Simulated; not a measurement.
# TiPbO3: equation of state with r2SCAN

Crystal: TiPbO3.

```
Pb Ti O
1.0
     3.87955    0.00000    0.00000
     0.00000    3.87955    0.00000
     0.00000    0.00000    4.28589
Pb Ti O
1 1 3
Direct
  0.00000 0.00000 0.12359
  0.50000 0.50000 0.58251
  0.50000 0.50000 0.99578
  0.50000 0.00000 0.49416
  0.00000 0.50000 0.49416
```

The cell is a database's computed one.

```json
{
 "Program": "unnamed code",
 "Task": "equation of state",
 "Functional": "r2SCAN",
 "Potentials or basis": "PseudoDojo standard",
 "Cutoff": "1143 eV",
 "Density cutoff": "4572 eV",
 "k mesh": "7 × 7 × 6",
 "Occupations": "fermi-dirac, width 0.05 eV",
 "Spin": "no spin polarisation"
}
```

```json
{
  "Equilibrium volume": "12.79 Å³/atom",
  "Bulk modulus at fixed shape and positions": "176 GPa",
  "Pressure derivative of the bulk modulus": "4.3"
}
```

Energy against volume, from the lowest point:
| volume (Å³/atom) | energy (meV/atom) |
| --- | --- |
| 12.127 | 20.37 |
| 12.385 | 7.02 |
| 12.643 | 0.46 |
| 12.901 | 0.00 |
| 13.159 | 5.02 |
| 13.417 | 14.96 |
| 13.675 | 29.33 |

All runs of the series together: 2.8 min on 2 threads of Arm Neoverse V2, on a shared host.

Caveat: the meta-GGA runs on potentials made for a GGA; the cell was scaled at fixed shape and fractional positions, which overstates the stiffness of a crystal with free parameters, most of all of layers and chains; the potentials were made for another functional, which shifts forces and pressure. The run has no spin-orbit coupling, so splittings on Pb are missing.
